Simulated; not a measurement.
# TiBrO (P1): tuning --threads

Aim: find the choice of --threads that runs TiBrO fastest, at PBEsol. This setting moves, with any that are tied to it; all else stays.

Program: an electronic-structure code. These are calculated values, not measurements. Logs are shortened: lines on timing, memory, paths and dates and some standing lists are left out, and cuts for length are marked.

### Step 1. The cell of the first run

The typed cell holds 6 atoms: a = 3.487 Å, b = 3.787 Å, c = 8.529 Å, α = 90.00°, β = 90.00°, γ = 90.00°.

The cell isn't the ideal one: atoms moved at random, drawn with an rms of 0.05 Å.

### Step 2. With --threads 56

input.yaml reads:

```yaml
crystal:
  lattice:
    - [3.487, 0.0, 0.0]
    - [0.0, 3.787, 0.0]
    - [0.0, 0.0, 8.529]
  atoms:
    - { symbol: Br, position: [-0.009226, -0.001158, 0.670889] }
    - { symbol: Br, position: [0.521584, 0.484303, 0.329793] }
    - { symbol: Ti, position: [0.496022, 0.002573, 0.893443] }
    - { symbol: Ti, position: [-0.003466, 0.491399, 0.1113] }
    - { symbol: O, position: [0.007736, 0.012224, 0.055504] }
    - { symbol: O, position: [0.49543, 0.506396, 0.951113] }
hamiltonian:
  xc: pbesol
  pseudopotentials: { kind: paw }
kpoints:
  mp_grid: { grid: [6, 5, 3] }
scf:
  occupations: { method: cold, width: 0.1 }
output:
  forces: true
  stress: true
  eigenvalues: true
```

Potentials or basis: built-in PAW.

On the command line:

```bash
dft run input.yaml --threads 56 --pin off --max-ram 65536MiB --backend cpu --events-out ev --progress --plain --runs-dir out
```

Run time: 1.2 s. Hardware: 56 threads of Arm Neoverse N1, host not shared; peak memory 1.1 GiB.

It converged, with:

| Item | Value |
| --- | --- |
| Free energy | -11549.8939 eV |
| Pressure | -3.7 GPa |
| Largest force | 0.747 eV/Å |
| Band gap on the k mesh | none (metal or under the smearing width) |

### Step 3. With --threads 32

input.yaml is that of step 2.

Potentials or basis: built-in PAW.

On the command line:

```bash
dft run input.yaml --threads 32 --pin off --max-ram 65536MiB --backend cpu --events-out ev --progress --plain --runs-dir out
```

Wall time 1.5 s (32 threads of Arm Neoverse N1, host not shared); peak memory 0.91 GiB.

Results (log left out):

- Free energy: -11549.8939 eV
- Pressure: -3.7 GPa
- Largest force: 0.747 eV/Å
- Band gap on the k mesh: none (metal or under the smearing width)

### Step 4. With --threads 16

input.yaml is that of step 3.

On the command line:

```bash
dft run input.yaml --threads 16 --pin off --max-ram 65536MiB --backend cpu --events-out ev --progress --plain --runs-dir out
```

Run time: 2.2 s. Hardware: 16 threads of Arm Neoverse N1, host not shared; peak memory 0.64 GiB.

The run converged. Its results:

| Quantity | Value |
| --- | --- |
| Free energy | -11549.8939 eV |
| Pressure | -3.7 GPa |
| Largest force | 0.747 eV/Å |
| Band gap on the k mesh | none (metal or under the smearing width) |

### Step 5. With --threads 8

input.yaml is that of step 4.

On the command line:

```bash
dft run input.yaml --threads 8 --pin off --max-ram 65536MiB --backend cpu --events-out ev --progress --plain --runs-dir out
```

Wall time 3.7 s (8 threads of Arm Neoverse N1, host not shared); peak memory 0.51 GiB.

The run converged. Its results:

```
Free energy            : -11549.8939 eV
Pressure               : -3.7 GPa
Largest force          : 0.747 eV/Å
Band gap on the k mesh : none (metal or under the smearing width)
```

### Step 6. With --threads 4

input.yaml is that of step 5.

Potentials or basis: built-in PAW.

On the command line:

```bash
dft run input.yaml --threads 4 --pin off --max-ram 65536MiB --backend cpu --events-out ev --progress --plain --runs-dir out
```

Run time: 6.8 s. Hardware: 4 threads of Arm Neoverse N1, host not shared; peak memory 0.44 GiB.

The run converged. Its results:

* Free energy: -11549.8939 eV
* Pressure: -3.7 GPa
* Largest force: 0.747 eV/Å
* Band gap on the k mesh: none (metal or under the smearing width)

### Step 7. With --threads 2

input.yaml is that of step 6.

On the command line:

```bash
dft run input.yaml --threads 2 --pin off --max-ram 65536MiB --backend cpu --events-out ev --progress --plain --runs-dir out
```

Run time: 13 s. Hardware: 2 threads of Arm Neoverse N1, host not shared; peak memory 0.4 GiB.

It converged, with:

```yaml
Free_energy: -11549.8939 eV
Pressure: -3.7 GPa
Largest_force: 0.747 eV/Å
Band_gap_on_the_k_mesh: none (metal or under the smearing width)
```

### Step 8. With --threads 1

input.yaml is that of step 7.

Potentials or basis: built-in PAW.

On the command line:

```bash
dft run input.yaml --threads 1 --pin off --max-ram 65536MiB --backend cpu --events-out ev --progress --plain --runs-dir out
```

Standard output:

```text
Warning: RAYON_NUM_THREADS=56 ignored (pool sized by the plan → 1); use --threads N
Engine: dft, aarch64-unknown-linux-gnu
Pseudopotentials: kind: paw
Pseudopotential: Br, paw, valence charge 7, recommended cutoff 420 eV (normal), Br.paw
Pseudopotential: Ti, paw, valence charge 12, recommended cutoff 420 eV (normal), Ti.paw
Pseudopotential: O, paw, valence charge 6, recommended cutoff 420 eV (normal), O.paw
Functional definition: PBEsol
  exchange = pbesol_x
  correlation = pbesol_c
Crystal: 6 atoms, lattice volume = 112.628 Å³
Basis set: ecut = 420 eV, 2215 PW (Γ), exchange–correlation on 48×54×120 points (8 copies of the dense FFT grid, shifted against one another)
Bands: 31, of which v1, the nominal top of the filled ones, is band 25 counted from 1 (24 counted from 0)
Symmetry: 1 space group operations
Space group: P1 (ITA 1), of the structure as read, at distance tolerance 4.8e-5 Å
k-points: 46 of 90 (time reversal used)
Non-local potential: Br, projectors of the file, l = 0: 2, l = 1: 2, l = 2: 2
Non-local potential: Ti, projectors of the file, l = 0: 3, l = 1: 2, l = 2: 3, l = 3: 1
Non-local potential: O, projectors of the file, l = 0: 2, l = 1: 2, l = 2: 1
PAW form: soft (Blöchl's): semilocal exchange-correlation on the pseudo side does not see the compensation charge
PAW frozen core: Br, regenerated for the run's functional, and the local potential with it (the file was generated under x = pbe(κ = 0.804, μ = 0.2195149727645171), c = pbe(β = 0.06672455060314922))
PAW frozen core: Ti, regenerated for the run's functional, and the local potential with it (the file was generated under x = pbe(κ = 0.804, μ = 0.2195149727645171), c = pbe(β = 0.06672455060314922))
PAW frozen core: O, regenerated for the run's functional, and the local potential with it (the file was generated under x = pbe(κ = 0.804, μ = 0.2195149727645171), c = pbe(β = 0.06672455060314922))
[... 26 lines left out ...]
--- Per-component energies (eV) ---
  E_band       = -519.285363
  E_kinetic    = 1158.248735
  E_local      = -5823.837080  (includes V_loc(G=0)·N_el)
  E_nonlocal   = 255.045490
  E_hartree    = 2480.638815
  E_xc         = -861.600439
  E_vxc        = -637.025293  (∫ρ·V_xc dr)
  E_paw        = -6754.015419  (= ΣΔE_a)
  E_vpaw       = -433.004742  (= ΣTr[D̂ρ^β])
  E_aug_tail   = 0.005168  (compensation charges beyond the density's cutoff)
  E_ewald      = -2004.901270
  E_core_change = 0.533885  (= ΣΔE_core)
  E_smearing   = -0.011740  (= −TS)
  E_closure    = 0.000000  (closes the sum)
  Σ components = -11549.893854   (vs F -11549.893854, Δ=0.00e0)
--- Forces (eV/Å), atoms counted from 1 ---
  atom   1  Br     0.10476729     0.00989616     0.51289541
  atom   2  Br    -0.34065147     0.05471327    -0.17833688
  atom   3  Ti     0.15665917     0.09013818     0.18674381
  atom   4  Ti     0.04828028     0.60254537    -0.43967358
  atom   5  O      0.15574534    -0.71964227     0.10149869
  atom   6  O     -0.12480616    -0.03768829    -0.18319341
  max |Σ_I F_I| component: 6.60e-5 eV/Å
--- Stress (GPa, compression-positive) ---
       -7.008041      -0.015930      -1.616835
       -0.015927      -1.088199       0.359056
       -1.616835       0.359056      -2.975990
  P = ⅓ Tr σ = -3.6907 GPa (-36.907 kbar)
--- Band table (eV; the first three rows and the last of 46) ---
  k-point 0: bands = ["-50.2606", "-50.2242", "-26.8697", "-26.7549", "-26.6151", "-26.5513", "-26.4867", "-26.4515", "-12.5860", "-11.8100", "-8.4444", "-8.2294", "0.9818", "1.1991", "1.4195", "1.5594", "2.8267", "3.1971", "3.4645", "4.3954", "4.5075", "4.5872", "4.8924", "4.9566", "7.5010", "7.5985", "7.9855", "8.5422", "9.1963", "9.3971", "9.7652"]
  k-point 1: bands = ["-50.2606", "-50.2242", "-26.8697", "-26.7549", "-26.6151", "-26.5513", "-26.4867", "-26.4515", "-12.5857", "-11.8100", "-8.4699", "-8.2025", "0.9633", "1.0595", "1.4348", "1.6482", "3.1403", "3.2249", "3.4632", "4.0223", "4.5710", "4.5961", "4.8559", "4.9097", "7.5004", "7.6190", "7.9743", "8.5421", "9.1321", "9.4487", "9.7930"]
  k-point 2: bands = ["-50.2565", "-50.2266", "-26.9000", "-26.8163", "-26.5869", "-26.5385", "-26.4912", "-26.4571", "-12.3462", "-11.6883", "-8.3680", "-8.1846", "0.4140", "1.4287", "1.5207", "1.6414", "2.6034", "2.8036", "3.1982", "4.0196", "4.2448", "4.3610", "4.5627", "4.8885", "7.6746", "7.8993", "8.1010", "8.6588", "8.7077", "8.8214", "9.9264"]
  k-point 45: bands = ["-50.2393", "-50.2314", "-26.9325", "-26.9111", "-26.5968", "-26.5580", "-26.5156", "-26.4927", "-11.6213", "-11.6033", "-7.8662", "-7.7699", "0.1309", "0.1928", "1.6555", "1.6999", "2.2711", "2.3681", "2.6715", "2.7262", "3.5092", "3.5815", "4.0522", "4.1068", "8.2370", "8.2726", "8.5306", "8.5934", "9.0129", "9.0316", "9.8828"]
```

It took 26 s on 1 thread of Arm Neoverse N1, host not shared; peak memory 0.39 GiB.

Results:

| Quantity | Value |
| --- | --- |
| Free energy | -11549.8939 eV |
| Pressure | -3.7 GPa |
| Largest force | 0.747 eV/Å |
| Band gap on the k mesh | none (metal or under the smearing width) |

### Step 9. Result

```csv
--threads,energy less the last converged row (meV/atom),SCF cycles,wall time (s),peak memory (GiB)
56,0.00,8,1.2,1.1
32,0.00,8,1.5,0.91
16,0.00,8,2.2,0.64
8,0.00,8,3.7,0.51
4,0.00,8,6.8,0.44
2,0.00,8,13,0.4
1,0.00,8,26,0.39
```

Fastest here: 56 (1.2 s); slowest of those that converged: 1 (26 s). These are single runs, one after another on one machine, so differences under about a fifth mean little.

Caveats: semilocal functionals often make such compounds metallic where correlation or magnetic order opens a gap, which also shifts bond lengths; the PAW data sets come from PBE, with cores solved anew for the run's functional, which leaves a small shift of forces and pressure.
